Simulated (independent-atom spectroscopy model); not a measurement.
# Fe₂MoO₄: X-ray fluorescence

Material: Fe₂MoO₄, density 5.365 g/cm³ (from a DFT-relaxed cell). Calculated with the Sherman equation for a thick sample under monochromatic light: primary fluorescence only, ideal detector. Only a fixed set of main lines is modelled (Kα, Kβ; from Sc Lℓ, Lη, Lα, Lβ1-4,6,15, Lγ1-3; from Gd Mα and Mβ, which are rough), and Siegbahn partners within 80 eV are merged at their weighted mean. Lines under 1 keV or 0.3 % are left out.

Input settings:

```yaml
task: "xrf"
elements: ["Fe", "Mo", "O"]
counts: [2, 1, 4]
density: 5.365   # g/cm^3
photon_energy: 8.048   # keV
incidence_angle: 45   # deg
take_off_angle: 45   # deg
```

Conditions: 8.048 keV photons, incidence 45°, take-off 45° from the surface.

```csv
energy (keV),assignment,relative intensity,depth (μm)
2.293,"Mo Lα1,2",0.95,1.3
2.395,Mo Lβ1,0.39,1.4
6.400,"Fe Kα1,2",100.0,4.2
7.058,"Fe Kβ1,3",14.9,4.6
```

The depth is the 1/e sampling depth of each line in this geometry.

Q: How do the shares of the listed intensity compare with the atomic fractions?

A: Fe: 98.8 % of the intensity, 28.6 % of the atoms; Mo: 1.2 % of the intensity, 14.3 % of the atoms. Excitation, fluorescence yield and absorption in the matrix differ from line to line. No peak is listed for O (not excited, outside the range or under the cut).
